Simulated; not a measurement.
## MnIr: equation of state with PBEsol

Crystal: MnIr.

```
Ir Mn
1.0
     2.72590    0.00000    0.00000
     0.00000    2.72590    0.00000
     0.00000    0.00000    3.64300
Ir Mn
1 1
Direct
  0.00000 0.00000 0.00000
  0.50000 0.50000 0.50000
```

* Program: an electronic-structure code
* Task: equation of state
* Functional: PBEsol
* Potentials or basis: built-in PAW
* Cutoff: 420 eV
* Density cutoff: 1680 eV
* k mesh: 10 × 10 × 7
* Occupations: fermi-dirac, width 0.05 eV
* Spin: collinear spin, ferromagnetic start
* Starting moments: [0.6, 4.0] μB

The equilibrium volume is 12.61 Å³/atom (rough: see the caveat) and the bulk modulus at fixed shape and positions is 535 GPa (rough).

Energy against volume, from the lowest point:
```
volume (Å³/atom)  energy (meV/atom)
          12.723               0.00
          12.993              15.95
          13.264              39.60
          13.535              70.44
          13.805             107.71
          14.076             133.37
          14.347             163.00
```

All runs of the series together: 2 min on 2 threads of AMD EPYC (Zen 3) (shared host).

Caveat: the fit is doubtful: noisy points or a state that changes with volume; the minimum lies near or beyond the end of the volumes run; the cell was scaled at fixed shape and fractional positions, which overstates the stiffness of a crystal with free parameters, most of all of layers and chains. Spin-orbit coupling is left out, which matters for the levels of Ir.
